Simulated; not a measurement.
The system is EuMn2As2.

```
Eu As Mn
1.0
     4.28700    0.00000    0.00000
    -2.14350    3.71265    0.00000
     0.00000    0.00000    7.22500
Eu As Mn
1 2 2
Direct
  0.00000 0.00000 0.00000
  0.66667 0.33333 0.74000
  0.33333 0.66667 0.26000
  0.66667 0.33333 0.38000
  0.33333 0.66667 0.62000
```

- Program: an electronic-structure code
- Task: relaxation of cell and atoms
- Functional: LDA
- Potentials or basis: built-in PAW
- Cutoff: 420 eV (not typed: the program's choice for these potentials)
- k mesh: 7 × 7 × 4
- Occupations: fermi-dirac, width 0.05 eV
- Spin: collinear spin, ferromagnetic start
- Starting moments: [7.0, 0.0, 0.0, 4.0, 4.0] μB

At the start: volume 23.00 Å³/atom.

Problem. Where does the relaxation end?

Solution. It ends after 9 steps and the volume is 17.60 Å³/atom (-23.5 %); space group P-3m1 (No. 164, to 0.05 Å); moment 10.57 μB per cell.

The path:
```tsv
step	energy change (eV)	largest force (eV/Å)	volume (Å³)
1	0.0000	0.6152	114.99
2	-1.0745	1.0720	99.58
3	-1.4276	1.6320	86.15
4	-1.5165	0.9745	85.41
5	-1.6039	0.2811	90.70
6	-1.6391	0.0276	87.94
7	-1.6394	0.0027	87.98
8	-1.6394	0.0002	87.99
9	-1.6335	0.0013	87.99
```

Final structure:
```
CELL_PARAMETERS angstrom
3.83770 0.00000 0.00000
-1.91885 3.32355 0.00000
0.00000 0.00000 6.89867
ATOMIC_POSITIONS crystal
Eu 0.00000 0.00000 0.00000
As 0.66667 0.33333 0.72634
As 0.33333 0.66667 0.27366
Mn 0.66667 0.33333 0.38955
Mn 0.33333 0.66667 0.61045
```

Caveat: the electronic state changed during the relaxation; the volume moved by over 15 %; the plane-wave basis is chosen anew once the cell has moved, so the energies of steps on either side of that aren't comparable; the volume moved by -23 % from the deposited cell, more than functionals usually miss; without U or exact exchange the f levels are misplaced, which can shift volumes; only a ferromagnetic start was run, and an antiferromagnetic order may lie lower in energy; the PAW data sets come from PBE, with cores solved anew for the run's functional, which leaves a small shift of forces and pressure.

Timing: the LDA cell relaxation behind this (5 atoms in its input) took 56 s of wall time on 2 threads of AMD EPYC 9R45 (Zen 5), with a peak memory of 0.79 GiB. The command was `dft run input.yaml --threads 2 --pin off --max-ram 5632MiB --backend cpu --events-out ev --progress --plain --runs-dir out`. The host was shared, so the time is rough. The program was a development build.
